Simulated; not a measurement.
# SrSnP(001) (P4/nmm bulk, slab 16 Å thick): simulated STM

The task: relax SrSnP(001) (P4/nmm bulk, slab 16 Å thick) and compute the vacuum tail of its states by energy, as an STM tip samples it.

Program: an electronic-structure code. Level of theory: DFT PBEsol, scalar-relativistic, plane waves, PAW. These are calculated values, not measurements.

## Step 1: The system as given

The structure is tetragonal, space group P4mm (No. 99). Conventional cell: a = 4.381 Å, b = 4.381 Å, c = 35.509 Å, α = 90.00°, β = 90.00°, γ = 90.00°. Around P (site symmetry 4mm) lie 5 Sr at 3.07 to 3.10 Å. Sr (site symmetry 4mm) has 5 P at 3.07 to 3.10 Å as nearest neighbours. Sr (site symmetry 4mm) has 5 P at 3.07 to 3.10 Å and 1 Sn at 3.46 Å as nearest neighbours. P (site symmetry 4mm) has 1 Sn at 2.46 Å and 5 Sr at 3.07 to 3.10 Å as nearest neighbours. Sn (site symmetry 4mm) has 1 P at 2.46 Å as nearest neighbours. Only part of the 12 independent sites is listed.

As a file:

```cif
data_structure
_symmetry_space_group_name_H-M 'P4mm'
_symmetry_Int_Tables_number 99
_cell_length_a 4.3812
_cell_length_b 4.3812
_cell_length_c 35.5085
_cell_angle_alpha 90.000
_cell_angle_beta 90.000
_cell_angle_gamma 90.000
_cell_volume 681.58
loop_
_atom_site_label
_atom_site_type_symbol
_atom_site_symmetry_multiplicity
_atom_site_Wyckoff_symbol
_atom_site_fract_x
_atom_site_fract_y
_atom_site_fract_z
_atom_site_occupancy
P1 P 1 a 0.00000 0.00000 0.28162 1
Sr1 Sr 1 b 0.50000 0.50000 0.28326 1
Sr2 Sr 1 a 0.00000 0.00000 0.36799 1
P2 P 1 b 0.50000 0.50000 0.36962 1
Sn1 Sn 1 b 0.50000 0.50000 0.43879 1
Sn2 Sn 1 a 0.00000 0.00000 0.46542 1
P3 P 1 a 0.00000 0.00000 0.53458 1
Sr3 Sr 1 b 0.50000 0.50000 0.53622 1
Sr4 Sr 1 a 0.00000 0.00000 0.62095 1
P4 P 1 b 0.50000 0.50000 0.62258 1
Sn3 Sn 1 b 0.50000 0.50000 0.69175 1
Sn4 Sn 1 a 0.00000 0.00000 0.71838 1
```

Slab cut from the bulk at the bulk's listed lattice constants, lower half held.

## Step 2: Relaxing the atoms

input.yaml reads:

```yaml
crystal:
  lattice:
    - [4.38118796, 0.0, 0.0]
    - [0.0, 4.38118796, 0.0]
    - [0.0, 0.0, 35.5085096458]
  atoms:
    - { symbol: P, position: [0.0, 0.5, 0.2816226336] }
    - { symbol: Sr, position: [0.5, 0.0, 0.2832614959] }
    - { symbol: Sr, position: [0.0, 0.5, 0.3679853028] }
    - { symbol: P, position: [0.5, 0.0, 0.3696241651] }
    - { symbol: Sn, position: [0.5, 0.0, 0.4387900663] }
    - { symbol: Sn, position: [0.0, 0.5, 0.4654170494] }
    - { symbol: P, position: [0.0, 0.5, 0.5345829506] }
    - { symbol: Sr, position: [0.5, 0.0, 0.5362218129] }
    - { symbol: Sr, position: [0.0, 0.5, 0.6209456198] }
    - { symbol: P, position: [0.5, 0.0, 0.6225844821] }
    - { symbol: Sn, position: [0.5, 0.0, 0.6917503833] }
    - { symbol: Sn, position: [0.0, 0.5, 0.7183773664] }
basis:
  ecutwfc: 420
  fft_grid_basis: typed
kpoints:
  mp_grid: { grid: [6, 6, 1] }
hamiltonian:
  xc: pbesol
scf:
  occupations: { method: gaussian, width: 0.05 }
output:
  forces: true
  eigenvalues: true
efield:
  axis: 3
  dipole_correction: true
  ramp_width: 0.04
relax:
  adjacent_minimum: "off"
  f_tol: 0.04
  max_steps: 40
  constraints: [{ sites: [0, 1, 2, 3, 4, 5] }]
```

On the command line:

```console
$ dft run input.yaml --threads 2 --pin off --max-ram 4423MiB --backend cpu --events-out ev --progress --plain --runs-dir out
```

The log of the run:

```text
Warning: RAYON_NUM_THREADS=2 ignored (pool sized by the plan → 2); use --threads N
Engine: dft, aarch64-unknown-linux-gnu
Pseudopotentials: kind: paw
Pseudopotential: P, paw, valence charge 5, recommended cutoff 420 eV (normal), P.paw
Pseudopotential: Sr, paw, valence charge 10, recommended cutoff 420 eV (normal), Sr.paw
Pseudopotential: Sn, paw, valence charge 14, recommended cutoff 420 eV (normal), Sn.paw
Functional definition: PBEsol
  exchange = pbesol_x
  correlation = pbesol_c
Crystal: 12 atoms, lattice volume = 681.579 Å³
Basis set: ecut = 420 eV, 13423 PW (Γ), exchange–correlation on 60×60×480 points (8 copies of the dense FFT grid, shifted against one another)
Bands: 70, of which v1, the nominal top of the filled ones, is band 58 counted from 1 (57 counted from 0)
Symmetry: 8 space group operations
Space group: P4mm (ITA 99), of the structure as read, at distance tolerance 8.8e-5 Å
k-points: 10 of 36
Non-local potential: P, projectors of the file, l = 0: 2, l = 1: 2, l = 2: 2
Non-local potential: Sr, projectors of the file, l = 0: 3, l = 1: 2, l = 2: 2
Non-local potential: Sn, projectors of the file, l = 0: 2, l = 1: 2, l = 2: 2, l = 3: 2
PAW form: soft (Blöchl's): semilocal exchange-correlation on the pseudo side does not see the compensation charge
PAW frozen core: P, regenerated for the run's functional, and the local potential with it (the file was generated under x = pbe(κ = 0.804, μ = 0.2195149727645171), c = pbe(β = 0.06672455060314922))
PAW frozen core: Sr, regenerated for the run's functional, and the local potential with it (the file was generated under x = pbe(κ = 0.804, μ = 0.2195149727645171), c = pbe(β = 0.06672455060314922))
PAW frozen core: Sn, regenerated for the run's functional, and the local potential with it (the file was generated under x = pbe(κ = 0.804, μ = 0.2195149727645171), c = pbe(β = 0.06672455060314922))
PAW one-centre angular grid: P, 110 points (default); XC on 64 Gauss nodes
PAW one-centre angular grid: Sr, 110 points (default); XC on 64 Gauss nodes
PAW one-centre angular grid: Sn, 590 points (default); XC on 64 Gauss nodes
Initial density: superposition of atomic densities (neutral atoms: chi_scale 0, normalization atom), corrected by the library's trained network
Initial wavefunctions: pseudopotential atomic-orbital guess
Functional: x = pbesol(κ = 0.804, μ = 0.12345679012345678), c = pbesol(β = 0.046)
SCF iter   1: F=—  HF=-40734.726751 eV  |F-HF|=—  |Δ(HF+E_count)|=         —  Δρ=3.15e-3  dr2=5.88e-1  ethr=1.77e-3  p=-0.009 e·Å  D=-2.50e-3 V/Å  ΔV_dip=0.09 eV  dr2_dipole=2.22e-2  V_vac-E_F(+/−)=4.59/4.50 eV  ⟨swp⟩=13.9  Hψ=4320  notcnv=0  defer=14
efield: sawtooth ramp at fractional position 0.9800 (placed from the atoms, in the widest stretch of the axis that holds none; the zero of the levels goes with the place), width 0.0400; the density the first Hamiltonian is built on has a dipole p = -0.009 e·Å; the dipole correction subtracts the counter field D = -2.50e-3 V/Å, which shifts the + side's vacuum level by +0.09 eV against the − side's; the planar-averaged density in the ramp window peaks in size at 1.3e-6 e/Å³
preconditioner: auto → LDOS  [metal: Δε(μ)=0.026 eV  Ē_g=6.229 eV  σ=0.050 eV  W_gap=0.29  n_scr=94 (ndim 8)  ℏωp=9.4 eV  f_vac=0.459  D(μ)=7.10/eV (n_scr^D=14)  β→1.0]
SCF iter   2: F=—  HF=-40734.693006 eV  |F-HF|=—  |Δ(HF+E_count)|=   3.37e-2  Δρ=1.45e-3  dr2=1.61e-1  ethr=5.07e-4  p=-0.038 e·Å  D=-1.01e-2 V/Å  ΔV_dip=0.36 eV  dr2_dipole=2.37e-2  V_vac-E_F(+/−)=4.78/4.42 eV  ⟨swp⟩=3.3  Hψ=967  notcnv=0  defer=55
SCF iter   3: F=—  HF=-40734.687160 eV  |F-HF|=—  |Δ(HF+E_count)|=   5.85e-3  Δρ=5.35e-4  dr2=6.36e-3  ethr=1.39e-4  p=-0.034 e·Å  D=-9.09e-3 V/Å  ΔV_dip=0.32 eV  dr2_dipole=2.45e-3  V_vac-E_F(+/−)=4.75/4.42 eV  ⟨swp⟩=2.1  Hψ=745  notcnv=0  defer=58
SCF iter   4: F=—  HF=-40734.687064 eV  |F-HF|=—  |Δ(HF+E_count)|=   9.54e-5  Δρ=2.98e-4  dr2=4.09e-3  ethr=5.48e-6  p=-0.037 e·Å  D=-9.83e-3 V/Å  ΔV_dip=0.35 eV  dr2_dipole=1.62e-3  V_vac-E_F(+/−)=4.76/4.41 eV  ⟨swp⟩=2.4  Hψ=978  notcnv=0  defer=58
SCF iter   5: F=—  HF=-40734.686887 eV  |F-HF|=—  |Δ(HF+E_count)|=   1.77e-4  Δρ=1.29e-4  dr2=6.17e-4  ethr=3.53e-6  p=-0.037 e·Å  D=-9.85e-3 V/Å  ΔV_dip=0.35 eV  dr2_dipole=2.31e-4  V_vac-E_F(+/−)=4.76/4.41 eV  ⟨swp⟩=2.0  Hψ=967  notcnv=0  defer=58
SCF iter   6: F=—  HF=-40734.686873 eV  |F-HF|=—  |Δ(HF+E_count)|=   1.45e-5  Δρ=5.58e-5  dr2=6.68e-5  ethr=5.32e-7  p=-0.037 e·Å  D=-9.84e-3 V/Å  ΔV_dip=0.35 eV  dr2_dipole=6.62e-6  V_vac-E_F(+/−)=4.76/4.41 eV  ⟨swp⟩=2.0  Hψ=1033  notcnv=0  defer=57
SCF iter   7: F=-40734.686877 eV  HF=-40734.686877 eV  |F-HF|=6.04e-8  |Δ(HF+E_count)|=   4.03e-6  Δρ=2.59e-5  dr2=9.24e-6  ethr=3.45e-8  p=-0.037 e·Å  D=-9.84e-3 V/Å  ΔV_dip=0.35 eV  dr2_dipole=4.66e-8  V_vac-E_F(+/−)=4.76/4.41 eV  ⟨swp⟩=18.9  Hψ=4371  notcnv=0
SCF 1 converged in 7 iterations: F = -40734.686877 eV  dr2 = 9.24e-6
relax step   1: F+E_penalty+E_count = -40734.68687683 eV  Δ(F+E_penalty+E_count) = +0.000e0 eV  max|allowed force component| = 6.616e-1 eV/Å  Δτ_max = 0.0000 Å  (7 SCF iters, dr2 threshold 4.00e-5 eV, accepted)
[... 12 lines left out ...]
relax step   2: F+E_penalty+E_count = -40734.74628080 eV  Δ(F+E_penalty+E_count) = -5.940e-2 eV  max|allowed force component| = 2.300e-1 eV/Å  Δτ_max = 0.1699 Å  (6 SCF iters, dr2 threshold 2.74e-5 eV, accepted)
[... 9 lines left out ...]
relax step   3: F+E_penalty+E_count = -40734.75383551 eV  Δ(F+E_penalty+E_count) = -7.555e-3 eV  max|allowed force component| = 1.900e-2 eV/Å  Δτ_max = 0.0579 Å  (6 SCF iters, dr2 threshold 3.31e-6 eV, accepted)
[... 8 lines left out ...]
relax step   4: F+E_penalty+E_count = -40734.75383725 eV  Δ(F+E_penalty+E_count) = -1.746e-6 eV  max|allowed force component| = 1.921e-2 eV/Å  Δτ_max = 0.0000 Å  (4 SCF iters, accepted)
SCF converged after 4 iterations
Free energy (F): -40734.753837 eV
Harris-Foulkes:  -40734.753837 eV  (|F-HF|=7.97e-9)
Internal energy: -40734.741690 eV  (E = F + TS)
E sigma→0 (E₀):  -40734.747764 eV
Entropy (-TS):   -0.012147 eV (-1.012 meV/atom)
Fermi energy:    1.493523 eV
Dipole field:    D = -0.008390 V/Å  (p = -0.031601 e·Å, saw-weighted, corrected)
Work function:   Φ+ = 4.7061 eV   Φ− = 4.4082 eV
Levels:          The Fermi level and band energies are counted from a zero that moves with the ramp; work functions are not
--- Per-component energies (eV) ---
  E_band       = -1509.014423
  E_kinetic    = 1999.561645
  E_local      = -99869.560812  (includes V_loc(G=0)·N_el)
  E_nonlocal   = 827.055399
  E_hartree    = 49208.311021
  E_xc         = -2442.774691
  E_vxc        = -1269.861558  (∫ρ·V_xc dr)
  E_paw        = -29053.168648  (= ΣΔE_a)
  E_vpaw       = -1613.302570  (= ΣTr[D̂ρ^β])
  E_aug_tail   = 0.000005  (compensation charges beyond the density's cutoff)
  E_efield     = 0.000133  (sawtooth field / dipole correction)
  E_vefield    = 0.453701  (∫n·V_field dr)
  E_ewald      = 38593.973124
  E_core_change = 1.861133  (= ΣΔE_core)
  E_smearing   = -0.012147  (= −TS)
  E_closure    = 0.000000  (closes the sum)
  Σ components = -40734.753837   (vs F -40734.753837, Δ=0.00e0)
--- Forces (eV/Å), atoms counted from 1 ---
  atom   1  P      0.00000000     0.00000000     0.24848822
  atom   2  Sr     0.00000000     0.00000000    -0.06009120
  atom   3  Sr     0.00000000     0.00000000    -0.25950852
  atom   4  P      0.00000000     0.00000000     0.30541720
  atom   5  Sn    -0.00000000     0.00000000    -0.20161559
  atom   6  Sn     0.00000000     0.00000000    -0.02249115
  atom   7  P      0.00000000     0.00000000    -0.00481675
  atom   8  Sr    -0.00000000     0.00000000    -0.01200484
  atom   9  Sr    -0.00000000     0.00000000     0.01921146
  atom  10  P      0.00000000     0.00000000    -0.00662456
  atom  11  Sn     0.00000000     0.00000000    -0.00377479
  atom  12  Sn     0.00000000     0.00000000    -0.00213988
  max |Σ_I F_I| component: 4.96e-5 eV/Å
--- Band table (eV; the first three rows and the last of 10) ---
  k-point 0: bands = ["-33.0762", "-32.9858", "-32.8535", "-32.7521", "-19.9452", "-19.8850", "-19.8465", "-19.7841", "-19.7841", "-19.7506", "-19.7346", "-19.7194", "-19.6979", "-19.6979", "-19.6918", "-19.6788", "-19.6359", "-19.6359", "-19.6324", "-19.4936", "-19.4803", "-19.4541", "-19.4520", "-19.4520", "-15.2874", "-15.1468", "-15.0976", "-15.0976", "-15.0263", "-14.9825", "-14.9825", "-14.9204", "-14.8869", "-14.8869", "-14.7054", "-14.7054", "-8.9590", "-8.3809", "-8.2322", "-6.7120", "-6.5487", "-6.4254", "-3.1843", "-2.8887", "-0.6304", "-0.0080", "-0.0080", "0.1711", "0.5318", "0.6823", "0.6823", "1.0101", "1.0101", "1.0260", "1.4275", "1.7568", "1.7568", "2.0093", "2.0093", "2.2290", "2.2290", "2.8799", "3.1939", "3.2209", "3.7483", "4.2895", "4.7650", "4.8969", "4.8969", "4.9568"]
[... 3 lines left out ...]
--- Relaxed structure (4 steps of the walk, 4 accepted, 0 SCFs on fresh bases) ---
  F+E_penalty+E_count = -40734.75383725 eV   max|allowed force component| = 1.921e-2 eV/Å
  atoms:
    - { symbol: P, position: [0.0, 0.5000000000000001, 0.28162263360000006] }
    - { symbol: Sr, position: [0.5000000000000001, 0.0, 0.28326149590000005] }
    - { symbol: Sr, position: [0.0, 0.5000000000000001, 0.3679853028000001] }
    - { symbol: P, position: [0.5000000000000001, 0.0, 0.3696241651000001] }
    - { symbol: Sn, position: [0.5000000000000001, 0.0, 0.4387900663000001] }
    - { symbol: Sn, position: [0.0, 0.5000000000000001, 0.4654170494000001] }
    - { symbol: P, position: [-4.39590805500898e-35, 0.5000000000000001, 0.5341945929124358] }
    - { symbol: Sr, position: [0.5000000000000001, 0.0, 0.5360432845227593] }
    - { symbol: Sr, position: [-1.758363222003592e-34, 0.5000000000000001, 0.6201149397570725] }
    - { symbol: P, position: [0.5000000000000001, 0.0, 0.6194293314416042] }
    - { symbol: Sn, position: [0.5000000000000001, 0.0, 0.6897765228977444] }
    - { symbol: Sn, position: [-5.275089666010776e-34, 0.5000000000000001, 0.721992737215996] }
```

Wall time 2.9 min (2 threads of Arm Neoverse N1, shared host); peak memory 1.1 GiB.

Relaxation path:

| step | energy from step 1 (eV/cell) | largest force component (eV/Å) |
| --- | --- | --- |
| 1 | 0.0000 | 0.6616 |
| 2 | -0.0594 | 0.2300 |
| 3 | -0.0670 | 0.0190 |
| 4 | -0.0670 | 0.0192 |

Step 1 is the start.

A dipole layer in the vacuum cancels the field that periodic copies would set up if the slab's two faces differ.

Atoms 1, 2, 3, 4, 5, 6 (counted from 1; the input counts from 0) are held at their places.

Read from this run: work function 4.71 eV (top face), 4.41 eV (bottom face); dipole along +c -0.032 e·Å per cell.

(Continued in part 2 of 2.)
